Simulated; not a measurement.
Input and command of a plane-wave DFT calculation:

```yaml
crystal:
  lattice:
    - [2.684, 0.0, 0.0]
    - [0.0, 2.684, 0.0]
    - [0.0, 0.0, 5.128]
  atoms:
    - { symbol: Fe, position: [0.0, 0.0, 0.0], spin: 0.14 }
    - { symbol: Si, position: [0.5, 0.5, 0.27] }
    - { symbol: Si, position: [0.5, 0.5, 0.73] }
basis:
  ecutwfc: 420
kpoints:
  mp_grid: { grid: [6, 6, 4] }
hamiltonian:
  xc: pbe
scf:
  occupations: { method: gaussian, width: 0.1 }
  lower_state_search: "off"
output:
  forces: true
  stress: true
  eigenvalues: true
  populations: true
magnetization:
  spin_polarized: true
relax:
  adjacent_minimum: "off"
  f_tol: 0.04
  max_steps: 70
  cell: { stress_tol: 0.4 }
```

```bash
dft run input.yaml --threads 1 --pin off --max-ram 2560MiB --backend cpu --events-out ev --progress --plain --runs-dir out
```

Processor: Intel(R) Xeon(R) 6975P-C (Granite Rapids), 1 thread, on a host shared with other jobs.

How long does it run, and how much memory does it take?

About 12 s on 1 thread of Intel(R) Xeon(R) 6975P-C (Granite Rapids) (shared host), peak memory 0.35 GiB. It solves 17 bands at 30 k points (the mesh reduced by the symmetry that the task leaves, which can be less than the crystal's) with about 757 plane waves (on the last cell), in 42 SCF iterations over 4 ionic steps.
